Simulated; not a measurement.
# Sn3Bi: pressure against volume

Sn3Bi, I4/mmm, a = 4.866 Å, c = 9.864 Å. The structure is a Materials Project entry; whether it is the stable form wasn't checked. The program: PBE, PAW, 420 eV, Γ-centred 12×12×12 mesh on 4 atoms, Gaussian smearing 0.10 eV; no spin polarisation. Shape and atoms are relaxed at each volume; pressure is positive in compression.

| V (Å³/atom) | P (GPa) |
| --- | --- |
| 25.687 | 8.11 |
| 26.563 | 5.54 |
| 27.438 | ? |
| 28.314 | 1.54 |
| 29.190 | -0.01 |
| 30.065 | -1.30 |
| 30.941 | -2.39 |
| 32.109 | -3.58 |

Question: Take V0 = 29.190 Å³/atom, count pressures from its P0 = -0.01 GPa, fit the third-order Birch–Murnaghan form to the other rows, and predict the missing pressure.

Answer: With the Eulerian strain f = ½[(V0/V)^(2/3) − 1] and y = (P − P0)/[3f(1 + 2f)^(5/2)], the form is the line y = B0 + 1.5 B0 (B0′ − 4) f. Rows (f, y): 0.04448, 49.2; 0.03244, 48.7; 0.01026, 47.9; -0.00975, 46.3; -0.01905, 45.9; -0.03078, 45.3. Means f = 0.004600, y = 47.217; Σ(Δf)² = 0.004415, ΣΔfΔy = 0.2364; the slope is their ratio. y = 46.97 + 53.54 f GPa, so B0 = 47.0 GPa and B0′ = 4 + 2 × (53.54)/(3 × 46.97) = 4.76. At V = 27.438, f = 0.02106, y = 48.10 and P = 3.36 GPa. The run gave 3.38 GPa, so the fit is 0.02 GPa too low, within twice the rms miss on the fitted rows (0.01 GPa).

Spin–orbit coupling is left out, which can shift energies with elements as heavy as these.

Wall-clock times with 4 atoms in the input, where recorded: PBE fixed-volume relaxation (7 runs), 71 to 84 s each; PBE cell relaxation, 5.9 min. They ran on one thread of Arm Neoverse V1. Launch command: `dft run input.yaml --threads 1 --pin off --max-ram 2560MiB --backend cpu --events-out ev --progress --plain --runs-dir out`. This isn't a like-for-like benchmark. The hosts were shared, and the program was a development build.
